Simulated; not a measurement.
# GeAs: from the start to rest

The start is GeAs, a crystal from a database, its volume scaled a little. Where does it settle when we relax cell and atoms, and what is it like there?

Program: an electronic-structure code. Level of theory: DFT, PBE, no spin polarisation, plane waves, PAW. These are calculated values, not measurements.

### Step 1. The system as given

The structure is tetragonal, space group I4mm (No. 107). Conventional cell: a = 3.707 Å, b = 3.707 Å, c = 5.820 Å, α = 90.00°, β = 90.00°, γ = 90.00°. Around As (site symmetry 4mm) lie 5 Ge at 2.41 to 2.67 Å. Ge (site symmetry 4mm) has 5 As at 2.41 to 2.67 Å as nearest neighbours.

In its conventional cell, by symmetry (the run takes the cell typed in the input):

```cif
data_structure
_symmetry_space_group_name_H-M 'I4mm'
_symmetry_Int_Tables_number 107
_cell_length_a 3.7072
_cell_length_b 3.7072
_cell_length_c 5.8197
_cell_angle_alpha 90.000
_cell_angle_beta 90.000
_cell_angle_gamma 90.000
_cell_volume 79.98
loop_
_atom_site_label
_atom_site_type_symbol
_atom_site_symmetry_multiplicity
_atom_site_Wyckoff_symbol
_atom_site_fract_x
_atom_site_fract_y
_atom_site_fract_z
_atom_site_occupancy
As1 As 2 a 0.50000 0.50000 0.08600 1
Ge1 Ge 2 a 0.00000 0.00000 0.00000 1
```

It starts from an earlier solution of the starting cell (checkpoint.read).

### Step 2. The relaxation

Contents of input.yaml:

```yaml
crystal:
  lattice:
    - [0.0, 3.707153, 0.0]
    - [3.707153, 0.0, 0.0]
    - [1.853577, 1.853577, -2.909841]
  atoms:
    - { symbol: As, position: [0.414, 0.414, 0.172] }
    - { symbol: Ge, position: [0.0, 0.0, 0.0] }
  symmetry: { tolerance: 0.0003 }
kpoints:
  mp_grid: { grid: [10, 10, 10], shift: [0, 0, 0] }
magnetization:
  spin_polarized: false
scf:
  occupations: { method: fermi_dirac }
  lower_state_search: "off"
hamiltonian:
  pseudopotentials: { kind: paw }
  xc: pbe
basis:
  ecutwfc: 420
  fft_grid_basis: typed
relax:
  max_steps: 60
  cell: { p_target: 0.0 }
  f_tol: 0.03
output:
  forces: true
  stress: true
  eigenvalues: true
  bader: true
  populations: true
  elf: true
  write_potential: true
  volumetric_format: npy
  dos:
    e_range: [-12, 8]
    de: 0.05
    projected: { site_lists: { As: [As], Ge: [Ge] } }
  write_density: true
checkpoint:
  read: saved_state
```

On the command line:

```console
$ dft run input.yaml --threads 2 --pin off --max-ram 2560MiB --backend cpu --events-out ev --progress --plain --runs-dir out
```

The log of the run (excerpt; [...] marks lines left out):

```text
Warning: checkpoint.read: basis.xc_grid differs: saved 1, current 2 (points along each axis for each point of the dense box; where the key is left out runs that use forces, runs that use the stress, dielectric runs by a finite field, finite-displacement phonons, runs of [...]
Warning: RAYON_NUM_THREADS=2 ignored (pool sized by the plan → 2); use --threads N
[...]
Pseudopotentials: kind: paw
Pseudopotential: As, paw, valence charge 15, recommended cutoff 420 eV (normal), As.paw
Pseudopotential: Ge, paw, valence charge 14, recommended cutoff 420 eV (normal), Ge.paw
Functional definition: PBE
[...]
Crystal: 2 atoms, lattice volume = 39.990 Å³
Basis set: ecut = 420 eV, 789 PW (Γ), exchange–correlation on 50×50×54 points (8 copies of the dense FFT grid, shifted against one another)
Bands: 19, of which v1, the nominal top of the filled ones, is band 15 counted from 1 (14 counted from 0)
Symmetry: 8 space group operations
Space group: I4mm (ITA 107), of the structure as read, at distance tolerance 1.0e-3 Å
k-points: 102 of 1000 (time reversal used)
[...]
SCF iter   1: F=—  HF=-9150.967962 eV  |F-HF|=—  |Δ(HF+E_count)|=         —  Δρ=9.44e-4  dr2=3.75e-4  ethr=1.36e-6  ⟨swp⟩=2.1  Hψ=12252  notcnv=0
[...]
relax step   1: F+E_penalty+E_count = -9150.96798464 eV  Δ(F+E_penalty+E_count) = +0.000e0 eV  max|allowed force component| = 7.090e-1 eV/Å  Δτ_max = 0.0000 Å  P = +4.276 GPa  Ω = 39.990 Å³  (6 SCF iters, dr2 threshold 1.00e-7 eV, accepted)
[...]
relax step   2: F+E_penalty+E_count = -9151.01589976 eV  Δ(F+E_penalty+E_count) = -4.792e-2 eV  max|allowed force component| = 1.917e-1 eV/Å  Δτ_max = 0.0044 Å  P = +0.144 GPa  Ω = 42.120 Å³  energy of the carried Pulay correction = -3.675e-4 eV  (6 SCF iters, dr2 threshold 2.00e-7 eV, accepted)
[...]
SCF iter   5: F=-9151.018805 eV  HF=-9151.018805 eV  |F-HF|=1.82e-8  |Δ(HF+E_count)|=   9.82e-8  Δρ=9.50e-6  dr2=4.26e-8  ethr=4.16e-10  ⟨swp⟩=7.8  Hψ=12159  notcnv=0
[...]
```

### Step 3. More of the same log

The log, continued (excerpt; [...] marks lines left out):

```text
relax step   3: F+E_penalty+E_count = -9151.01880516 eV  Δ(F+E_penalty+E_count) = -2.905e-3 eV  max|allowed force component| = 1.455e-2 eV/Å  Δτ_max = 0.0096 Å  P = +0.103 GPa  Ω = 42.037 Å³  energy of the carried Pulay correction = -3.535e-4 eV  (5 SCF iters, dr2 threshold 2.00e-7 eV, accepted)
[...]
relax step   4: F+E_penalty+E_count = -9151.01888317 eV  Δ(F+E_penalty+E_count) = -7.801e-5 eV  max|allowed force component| = 1.557e-3 eV/Å  Δτ_max = 0.0011 Å  P = +0.022 GPa  Ω = 42.115 Å³  energy of the carried Pulay correction = -3.665e-4 eV  (3 SCF iters, dr2 threshold 2.00e-7 eV, accepted)
[...]
relax step   5: F+E_penalty+E_count = -9151.01929460 eV  Δ(F+E_penalty+E_count) = -4.114e-4 eV  max|allowed force component| = 1.280e-3 eV/Å  Δτ_max = 0.0000 Å  P = +0.029 GPa  Ω = 42.115 Å³  stress off target by 4.25e-2 GPa  SCF on the basis re-selected at this cell (its energy is not [...]
--- Relaxed structure (4 steps of the walk, 4 accepted, 1 SCFs on fresh bases) ---
  F+E_penalty+E_count = -9151.01929460 eV   max|allowed force component| = 1.280e-3 eV/Å   (the final SCF, on the basis selected at the relaxed cell)
  cell:  # Å, volume = 42.1146 Å³
    - [-1.3788561574885301e-14, 3.734843407114734, 3.2088036834717997e-7]
    - [3.734843407114734, -1.3788561574400574e-14, 3.2088036834153767e-7]
    - [1.867421962950333, 1.867421962950333, -3.0191689082502173]
  atoms:
    - { symbol: As, position: [0.41620324543668374, 0.41620324543668374, 0.1675935091266327] }
    - { symbol: Ge, position: [-0.002203245436683659, -0.002203245436683659, 0.004406490873367318] }
--- Löwdin populations: 2 sites ---
  site symbol       q [e]
     0     As     15.0162
     1     Ge     13.9281
  spilling = 0.001921 (of n_electrons = 29.000000)
--- Bader charges: 2 sites ---
  site symbol  charge [e]  shift [e]
     0     As     -0.3737     0.0003
     1     Ge      0.3737     0.0003
  estimated error of the sums over rays = 3.9e-4 e
```

It took 31 s on 2 threads of Arm Neoverse V1, shared host; peak memory 0.41 GiB.

The steps of the relaxation:

```
step  energy from step 1 (eV/cell)  largest force component (eV/Å)  pressure (GPa)  volume (Å³)
   1                        0.0000                          0.7090            4.28        39.99
   2                       -0.0479                          0.1917            0.14        42.12
   3                       -0.0508                          0.0146            0.10        42.04
   4                       -0.0509                          0.0016            0.02        42.11
   5                       -0.0513                          0.0013            0.03        42.11
```

Step 1 is the start. Step 5 repeats the geometry before on a plane-wave basis chosen anew for that cell, so the energy can jump there without any move; the table keeps such jumps.

| input's cell | before | after | change |
| --- | --- | --- | --- |
| a (Å) | 3.707 | 3.735 | +0.7 % |
| b (Å) | 3.707 | 3.735 | +0.7 % |
| c (Å) | 3.916 | 4.011 | +2.4 % |
| α (°) | 61.75 | 62.25 | +0.50° |
| β (°) | 61.75 | 62.25 | +0.50° |
| volume (Å³/atom) | 19.99 | 21.06 | +5.3 % |

The largest move, 0.01 Å, apart from the change of the cell, is shared by several atoms, As1 among them.

### Step 4. Density of states

Counts of states in windows (eV from the Fermi level; tetrahedra), total and projected:

```
from    to  total  As s  As p  Ge s  Ge p
-4.5  -4.0   0.40  0.02  0.20  0.02  0.16
-4.0  -3.5   0.46  0.02  0.24  0.02  0.18
-3.5  -3.0   0.54  0.01  0.29  0.02  0.21
-3.0  -2.5   0.61  0.01  0.35  0.02  0.23
-2.5  -2.0   0.63  0.01  0.36  0.02  0.23
-2.0  -1.5   0.57  0.02  0.33  0.03  0.20
-1.5  -1.0   0.59  0.02  0.33  0.04  0.20
-1.0  -0.5   0.43  0.01  0.23  0.04  0.14
-0.5   0.0   0.29  0.01  0.14  0.04  0.09
 0.0   0.5   0.32  0.02  0.13  0.06  0.11
 0.5   1.0   0.49  0.04  0.21  0.09  0.14
 1.0   1.5   0.20  0.01  0.09  0.04  0.05
 1.5   2.0   0.19  0.01  0.04  0.01  0.12
 2.0   2.5   0.53  0.04  0.13  0.02  0.30
 2.5   3.0   0.70  0.05  0.18  0.03  0.36
 3.0   3.5   0.70  0.04  0.21  0.03  0.33
```

### Step 5. How the electrons are shared

By element, from the tables in the log (a charge is positive for electrons lost): Löwdin charges also hold the electrons that the projection spills.

```
element  atoms  Bader charge (e)  Bader volume (Å³)  Löwdin charge (e)
     As      1             -0.37               23.3              -0.02
     Ge      1             +0.37               18.8              +0.07
```

### Step 6. Maps of the fields

Maps in the plane spanned by b and c at height 0.416 along a (axes of the input's cell), one cell: b runs left to right (11 points from zero), c bottom to top (12 points), 62° apart. These are the smooth PAW fields, not the true ones near the nuclei.

Valence density. Ten steps from '0' (0.05 e/Å³) to '9' (29.20 e/Å³), finer at the low end (step k begins (100^(k/10) - 1)/99 of the way up):
```
00011222110
00000011000
00000000000
00000000000
00000000000
01111000000
01222100000
01245310000
01368741000
01269962100
00137873100
00113553110
```

ELF. Values, 12 rows by 11 columns:
```
0.23 0.23 0.33 0.54 0.66 0.68 0.69 0.68 0.66 0.52 0.32
0.27 0.27 0.27 0.31 0.45 0.58 0.63 0.63 0.57 0.42 0.30
0.26 0.29 0.29 0.24 0.21 0.25 0.32 0.36 0.30 0.23 0.21
0.23 0.34 0.37 0.31 0.20 0.12 0.10 0.10 0.10 0.10 0.14
0.25 0.43 0.52 0.49 0.36 0.18 0.08 0.05 0.05 0.06 0.12
0.32 0.53 0.64 0.65 0.60 0.44 0.21 0.09 0.06 0.07 0.14
0.38 0.56 0.63 0.65 0.64 0.60 0.47 0.23 0.10 0.08 0.16
0.38 0.56 0.61 0.52 0.49 0.59 0.59 0.46 0.20 0.09 0.14
0.30 0.55 0.60 0.35 0.18 0.27 0.57 0.58 0.39 0.13 0.11
0.20 0.51 0.62 0.43 0.21 0.27 0.36 0.62 0.54 0.24 0.10
0.14 0.37 0.61 0.63 0.35 0.21 0.33 0.62 0.62 0.40 0.15
0.17 0.25 0.51 0.66 0.67 0.56 0.56 0.67 0.66 0.51 0.25
```

Atoms within 0.2 Å of the plane, in fractions of b and c: As at (0.42, 0.17).

Along short contacts, where the density is least:

```
contact  length (Å)  minimum at (fraction)  density (e/Å³)   ELF
As1–Ge2       2.526                   0.53           0.468  0.73
```

### Step 7. Results

| quantity | value |
| --- | --- |
| moves | 3 |
| energy gained | 25.4 meV/atom |
| largest move | 0.01 Å (As) |
| space group (0.01 Å), before / after | I4mm / I4mm |
| cell | a = 3.735 Å, b = 3.735 Å, c = 4.011 Å, α = 62.25°, β = 62.25°, γ = 90.00° |
| volume | 21.06 Å³/atom (+5.3 %) |
| pressure at the end | 0.03 GPa |
| formation energy (elements from separate runs) | 0.06 eV/atom |
| character | metal |
| density of states, mean within 0.25 eV of the Fermi level | 0.57 per eV per cell |
| Bader charges | As -0.37, Ge +0.37 e |

The volume grew by 5.3 %, and the largest move of an atom is 0.01 Å apart from the change of the cell; the energy fell by 25.4 meV per atom. With 8 symmetry operations imposed, the end may be a saddle point towards distortions that break them. The cell is metallic; within 0.25 eV of the Fermi level the density of states averages 0.57 per eV per cell, mostly As p (41 %), Ge p (33 %) and Ge s (17 %). Against the elements' reference phases (As grey arsenic (A7), Ge diamond; separate runs with the same functional) the formation energy is 0.06 eV per atom, so at this geometry it is not bound against them. Ge loses most charge (+0.37 e on average) and As gains most (-0.37 e).
